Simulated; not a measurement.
Random displacements in SiC2N4

These are results of an electronic-structure code, DFT PBE, scalar-relativistic, plane waves, PAW, not measurements. Settings: plane waves to 420 eV, k-mesh 4×4×4 (Γ-centred), Gaussian smearing 0.05 eV. No spin polarisation. Energies are free energies at this smearing, counted from the undisturbed cell; pressure is positive in compression.

The starting cell (relaxed at this level; it needn't be the usual structure):

```yaml
crystal:
  lattice:
    - [6.68629, 0.00000, 0.00000]
    - [0.00000, 6.68629, 0.00000]
    - [0.00000, 0.00000, 6.68629]
  atoms:
    - { symbol: Si, position: [0.00000, 0.00000, 0.00000] }
    - { symbol: Si, position: [0.50000, 0.50000, 0.50000] }
    - { symbol: C, position: [0.75000, 0.75000, 0.75000] }
    - { symbol: C, position: [0.75000, 0.25000, 0.25000] }
    - { symbol: C, position: [0.25000, 0.25000, 0.75000] }
    - { symbol: C, position: [0.25000, 0.75000, 0.25000] }
    - { symbol: N, position: [0.85436, 0.85436, 0.85436] }
    - { symbol: N, position: [0.64564, 0.35436, 0.35436] }
    - { symbol: N, position: [0.14564, 0.14564, 0.85436] }
    - { symbol: N, position: [0.35436, 0.64564, 0.35436] }
    - { symbol: N, position: [0.85436, 0.14564, 0.14564] }
    - { symbol: N, position: [0.64564, 0.64564, 0.64564] }
    - { symbol: N, position: [0.14564, 0.85436, 0.14564] }
    - { symbol: N, position: [0.35436, 0.35436, 0.64564] }
```

The atoms are displaced (Å, in the unstrained cell):

| atom | ux | uy | uz |
| --- | --- | --- | --- |
| Si1 | -0.032 | 0.060 | -0.043 |
| Si2 | 0.030 | -0.001 | -0.055 |
| C3 | -0.017 | -0.035 | 0.153 |
| C4 | 0.096 | -0.105 | 0.079 |
| C5 | -0.095 | -0.068 | -0.048 |
| C6 | -0.005 | 0.073 | 0.002 |
| N7 | 0.063 | 0.041 | -0.026 |
| N8 | 0.028 | -0.033 | 0.006 |
| N9 | -0.061 | 0.004 | -0.058 |
| N10 | -0.015 | -0.049 | -0.078 |
| N11 | 0.066 | 0.027 | 0.042 |
| N12 | -0.021 | 0.081 | 0.004 |
| N13 | -0.001 | 0.002 | -0.016 |
| N14 | -0.035 | 0.004 | 0.036 |

The cell is not strained.

**Question.** What are the energy change, the stress and the forces?

**Answer.** ΔE = 91.3 meV/atom; stress (xx, yy, zz, yz, xz, xy; compression positive) (1.25, 0.34, 1.27, 0.06, -2.86, -0.01) GPa; gap on the mesh 3.70 eV.
```csv
atom,Fx (eV/Å),Fy,Fz
Si1,1.63,-1.45,1.57
Si2,-1.35,-0.16,1.58
C3,-1.43,-0.73,-3.40
C4,-5.99,6.02,5.02
C5,6.31,6.30,-5.35
C6,2.29,-3.02,1.79
N7,-1.10,-0.98,-0.01
N8,1.82,-1.86,-1.00
N9,-3.92,-3.60,3.82
N10,-0.09,0.76,-0.06
N11,3.52,-3.26,-3.63
N12,0.89,0.29,1.64
N13,-2.05,2.49,-1.97
N14,-0.52,-0.78,0.00
```

Cost: 1 run of about 0.74 core-minutes, on Intel Xeon Processor @ 2.70GHz (shared hosts).